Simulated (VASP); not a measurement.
# MgSe (F-43m) in VASP: further runs

One crystal, MgSe, is run at these levels: PBE; tasks: single point, relaxation of cell and atoms.

Everything below comes from runs of VASP 6.6.1. Logs are shortened: lines on timing, memory, paths and dates and some standing lists are left out, and cuts for length are marked.

### 1 Starting point

Symmetry: F-43m, No. 216, cubic system. The conventional cell has a = 5.995 Å, b = 5.995 Å, c = 5.995 Å, α = 90.00°, β = 90.00°, γ = 90.00°. Mg (site symmetry -43m) is surrounded by 4 Se at 2.60 Å. Se (site symmetry -43m) is surrounded by 4 Mg at 2.60 Å.

The cell comes from a database or a generator and needn't be the stable form of this composition.

### 2 Single point, PBE

The input, INCAR:

```
SYSTEM = MgSe
ALGO = Fast ; EDIFF = 1E-6
ENCUT = 520 ; GGA = PE
ISIF = 2 ; ISMEAR = 0
LASPH = .True. ; LCHARG = .False.
LREAL = .False. ; LWAVE = .False.
NBANDS = 11 ; NELM = 100
PREC = Accurate ; SIGMA = 0.02
```

The input, KPOINTS:

```
k-points
0
Gamma
  8 8 8
  0 0 0
```

The input, POSCAR:

```
MgSe
1.0
    0.0000000000      2.9974986268      2.9974986268
    2.9974986268      0.0000000000      2.9974986268
    2.9974986268      2.9974986268      0.0000000000
Mg Se
1 1
Direct
    0.0000000000      0.0000000000      0.0000000000
    0.2500000000      0.2500000000      0.2500000000
```

Potentials or basis: VASP PAW PBE potentials, release 64 (Mg, Se).

Started as:

```sh
> cat potpaw_PBE.64/Mg/POTCAR potpaw_PBE.64/Se/POTCAR > POTCAR
> mpirun -np 1 vasp_std > vasp.out
```

OUTCAR:

```text
SYSTEM = MgSe
   EDIFF = 1E-6
   ENCUT = 520
   GGA = PE
   ISIF = 2
   ISMEAR = 0
   LASPH = .True.
   LREAL = .False.
   NELM = 100
   PREC = Accurate

 ion  position               nearest neighbor table
   1  0.000  0.000  0.000-   2 2.60   2 2.60   2 2.60   2 2.60
   2  0.250  0.250  0.250-   1 2.60   1 2.60   1 2.60   1 2.60

  LATTYP: Found a face centered cubic cell.
 ALAT       =     5.9949972536

  Lattice vectors:

 A1 = (   0.0000000000,   2.9974986268,   2.9974986268)
 A2 = (   2.9974986268,   0.0000000000,   2.9974986268)
 A3 = (   2.9974986268,   2.9974986268,   0.0000000000)

Analysis of symmetry for initial positions (statically):
=====================================================================
 Subroutine PRICEL returns:
 Original cell was already a primitive cell.

 Routine SETGRP: Setting up the symmetry group for a
 face centered cubic supercell.

 Subroutine GETGRP returns: Found 24 space group operations
 (whereof 24 operations were pure point group operations)
 out of a pool of 48 trial point group operations.

The static configuration has the point symmetry T_d .

Analysis of symmetry for dynamics (positions and initial velocities):
=====================================================================
 Subroutine PRICEL returns:
 Original cell was already a primitive cell.

 Routine SETGRP: Setting up the symmetry group for a
 face centered cubic supercell.

 Subroutine GETGRP returns: Found 24 space group operations
 (whereof 24 operations were pure point group operations)
 out of a pool of 48 trial point group operations.

The dynamic configuration has the point symmetry T_d .

 Subroutine INISYM returns: Found 24 space group operations
 (whereof 24 operations are pure point group operations),
 and found     1 'primitive' translations

----------------------------------------------------------------------------------------

                                     Primitive cell

  volume of cell :      53.8650

  direct lattice vectors                    reciprocal lattice vectors
     0.000000000  2.997498627  2.997498627    -0.166805748  0.166805748  0.166805748
     2.997498627  0.000000000  2.997498627     0.166805748 -0.166805748  0.166805748
     2.997498627  2.997498627  0.000000000     0.166805748  0.166805748 -0.166805748

  length of vectors
     4.239103211  4.239103211  4.239103211     0.288916030  0.288916030  0.288916030

  position of ions in fractional coordinates (direct lattice)
     0.000000000  0.000000000  0.000000000
     0.250000000  0.250000000  0.250000000

  ion indices of the primitive-cell ions
   primitive index   ion index
                 1           1
                 2           2

----------------------------------------------------------------------------------------

 KPOINTS: k-points

Automatic generation of k-mesh.
 Grid dimensions read from file:
 generate k-points for:    8    8    8

 Generating k-lattice:

  Cartesian coordinates                     Fractional coordinates (reciprocal lattice)
    -0.020850718  0.020850718  0.020850718     0.125000000  0.000000000  0.000000000
     0.020850718 -0.020850718  0.020850718     0.000000000  0.125000000  0.000000000
     0.020850718  0.020850718 -0.020850718     0.000000000  0.000000000  0.125000000

  Length of vectors
     0.036114504  0.036114504  0.036114504

  Shift w.r.t. Gamma in fractional coordinates (k-lattice)
     0.000000000  0.000000000  0.000000000

 Subroutine IBZKPT returns following result:
 ===========================================

 Found     29 irreducible k-points:

 Following reciprocal coordinates:
            Coordinates               Weight
  0.000000  0.000000  0.000000      1.000000
  0.125000  0.000000  0.000000      8.000000
  0.250000  0.000000  0.000000      8.000000
  0.375000  0.000000  0.000000      8.000000
  0.500000  0.000000  0.000000      4.000000
  0.125000  0.125000  0.000000      6.000000
[... 16 lines left out ...]
  0.500000  0.250000  0.125000     48.000000
 -0.375000  0.250000  0.125000     24.000000
 [... further k-points ...]
   k-points           NKPTS =     29   k-points in BZ     NKDIM =     29   number of bands    NBANDS=     11
   number of dos      NEDOS =    301   number of ions     NIONS =      2
   total plane-waves  NPLWV =  32768
   dimension x,y,z NGX =    32 NGY =   32 NGZ =   32
   dimension x,y,z NGXF=    64 NGYF=   64 NGZF=   64
   ions per type =               1   1
   NGX,Y,Z   is equivalent  to a cutoff of  12.55, 12.55, 12.55 a.u.
   NGXF,Y,Z  is equivalent  to a cutoff of  25.10, 25.10, 25.10 a.u.
 SYSTEM =  MgSe
   PREC   = accura    normal or accurate (medium, high low for compatibility)
   ISTART =      0    job   : 0-new  1-cont  2-samecut
   ICHARG =      2    charge: 1-file 2-atom 10-const
   ISPIN  =      1    spin polarized calculation?
   LNONCOLLINEAR =      F non collinear calculations
   LSORBIT =      F    spin-orbit coupling
   LASPH  =      T    aspherical Exc in radial PAW
   ENCUT  =  520.0 eV  38.22 Ry    6.18 a.u.   7.88  7.88  7.88*2*pi/ulx,y,z
   NELM   =    100;   NELMIN=  2; NELMDL= -5     # of ELM steps
   EDIFF  = 0.1E-05   stopping-criterion for ELM
[... 8 lines left out ...]
   TEBEG  =    0.0;   TEEND  =   0.0 temperature during run
   PSTRESS=    0.0 pullay stress
   NELECT =       8.0000    total number of electrons
   NUPDOWN=      -1.0000    fix difference up-down
   EMIN   =  10.00;   EMAX   =-10.00  energy-range for DOS
   EFERMI =   0.00;   METHOD = LEGACY
   ISMEAR =     0;   SIGMA  =   0.02  broadening in eV -4-tet -1-fermi 0-gaus
   EFERMI_NEDOS =   21; number of points for ismear=-14 and -15
   IALGO  =     68    algorithm
   IMIX   =      4    mixing-type and parameters
     AMIX     =   0.40;   BMIX     =  1.00
     AMIX_MAG =   1.60;   BMIX_MAG =  1.00
  volume/ion in A,a.u.               =      26.93       181.75
  Fermi-wavevector in a.u.,A,eV,Ry     =   0.866967  1.638330 10.226568  0.751632
  Thomas-Fermi vector in A             =   1.985433
   LORBIT       =      0    0 simple, 1 ext, 2 COOP (PROOUT), +10 PAW based schemes
   GGA     = PE    functional components
   LHFCALC =     F    Hartree Fock is set to
   AEXX    =    0.0000 exact exchange contribution
   IVDW    =     0    specifies the selected vdW correction
   LEPSILON=     F    determine dielectric tensor
   LRPA    =     F    only Hartree local field effects (RPA)
 non-spin polarized calculation
 RMM-DIIS sequential band-by-band and
 Gauss-broadening in eV      SIGMA  =   0.02
  energy-cutoff  :      520.00
  volume of cell :       53.87
 maximum number of plane-waves:      1472
   NGX = 15   NGY = 15   NGZ = 15

 number of electron       8.0000000 magnetization

 Free energy of the ion-electron system (eV)
  ---------------------------------------------------
  ext. energy  EPLUGINS =         0.00000000
  ---------------------------------------------------
  free energy    TOTEN  =        -7.51988547 eV

  energy without entropy =       -7.51988547  energy(sigma->0) =       -7.51988547

 E-fermi :   0.6205     XC(G=0):  -8.0914

 val. band max:        0.5295658614   @ k =   0.0000   0.0000   0.0000
 cond. band min:       3.0656679359   @ k =   0.0000   0.0000   0.0000
 fundamental gap:      2.5361020745
 Fermi energy:         0.6204981551

 k-point     1 :       0.0000    0.0000    0.0000
  band No.  band energies     occupation
      1     -10.9969      2.00000
      2       0.5296      2.00000
      3       0.5296      2.00000
      4       0.5296      2.00000
      5       3.0657      0.00000
      6       7.5820      0.00000
      7       7.5820      0.00000
      8       7.5820      0.00000
      9      10.7565      0.00000
     10      10.7565      0.00000
     11      12.0310      0.00000

 k-point     2 :       0.1250    0.0000    0.0000
  band No.  band energies     occupation
      1     -10.9279      2.00000
      2      -0.2272      2.00000
      3       0.4709      2.00000
      4       0.4709      2.00000
      5       3.7966      0.00000
      6       7.4089      0.00000
      7       7.7523      0.00000
      8       7.7523      0.00000
      9      10.2296      0.00000
     10      10.2296      0.00000
     11      12.1122      0.00000

 k-point     3 :       0.2500    0.0000    0.0000
  band No.  band energies     occupation
      1     -10.7513      2.00000
      2      -1.3949      2.00000
      3       0.3394      2.00000
      4       0.3394      2.00000
      5       4.6019      0.00000
      6       7.5939      0.00000
      7       7.8445      0.00000
      8       7.8445      0.00000
      9      10.2008      0.00000
     10      10.2008      0.00000
     11      11.3188      0.00000

 k-point     4 :       0.3750    0.0000    0.0000
  band No.  band energies     occupation
      1     -10.5578      2.00000
      2      -2.2670      2.00000
      3       0.2197      2.00000
      4       0.2197      2.00000
      5       4.7151      0.00000
      6       7.5717      0.00000
      7       7.5717      0.00000
      8       8.3414      0.00000
      9      11.2862      0.00000
     10      11.4075      0.00000
     11      11.4075      0.00000
[... 239 lines left out ...]
 k-point    22 :       0.3750    0.2500    0.1250
  band No.  band energies     occupation
      1     -10.6154      2.00000
      2      -1.6088      2.00000
      3      -0.3515      2.00000
      4       0.1229      2.00000
      5       5.5457      0.00000
      6       6.5116      0.00000
      7       7.4725      0.00000
      8       8.8471      0.00000
      9       9.5213      0.00000
     10      12.0272      0.00000
     11      13.6640      0.00000

 k-point    23 :       0.5000    0.2500    0.1250
  band No.  band energies     occupation
      1     -10.4557      2.00000
      2      -2.0768      2.00000
      3      -0.7085      2.00000
      4      -0.0585      2.00000
      5       5.8414      0.00000
      6       6.5129      0.00000
      7       7.6962      0.00000
      8       8.8251      0.00000
      9      10.5349      0.00000
     10      12.5845      0.00000
     11      13.5725      0.00000

 k-point    24 :      -0.3750    0.2500    0.1250
  band No.  band energies     occupation
      1     -10.3858      2.00000
      2      -2.2729      2.00000
      3      -0.8173      2.00000
      4      -0.1538      2.00000
      5       5.8871      0.00000
      6       6.3170      0.00000
      7       8.5016      0.00000
      8       8.7968      0.00000
      9      10.6609      0.00000
     10      12.3136      0.00000
     11      13.8296      0.00000

 [... further k-points ...]
[... 5 lines left out ...]
  --------------------------------------------------------------------------------------
  -------------------------------------------------------------------------------------
  Total       -0.0148562     -0.0148562     -0.0148562      0.0000000      0.0000000      0.0000000
  in kB       -0.4418869     -0.4418869     -0.4418869      0.0000000      0.0000000      0.0000000
  external PRESSURE =      -0.4418869 kB  Pullay stress =       0.0000000 kB

 VOLUME and BASIS-vectors are now :
 -----------------------------------------------------------------------------
  energy-cutoff  :      520.00
  volume of cell :       53.87
      direct lattice vectors                 reciprocal lattice vectors
     0.000000000  2.997498627  2.997498627    -0.166805748  0.166805748  0.166805748
     2.997498627  0.000000000  2.997498627     0.166805748 -0.166805748  0.166805748
     2.997498627  2.997498627  0.000000000     0.166805748  0.166805748 -0.166805748

 POSITION                                       TOTAL-FORCE (eV/Angst)
 -----------------------------------------------------------------------------------
      0.00000      0.00000      0.00000        -0.000000     -0.000000     -0.000000
      1.49875      1.49875      1.49875         0.000000      0.000000      0.000000
 -----------------------------------------------------------------------------------
    total drift:                               -0.000000     -0.000000     -0.000000

  FREE ENERGIE OF THE ION-ELECTRON SYSTEM (eV)
  ---------------------------------------------------
  free  energy   TOTEN  =        -7.5198854679 eV

  energy  without entropy=       -7.5198854679  energy(sigma->0) =       -7.51988547
```

It took 7.2 s on 1 thread of Intel Xeon 6975P-C (Granite Rapids), shared host; peak memory 0.18 GiB.

Results:

```yaml
Free_energy: -7.5199 eV
Pressure: 0.0 GPa
Band_gap_on_the_k_mesh: 2.54 eV, direct
```

[end of part 1 of 3]
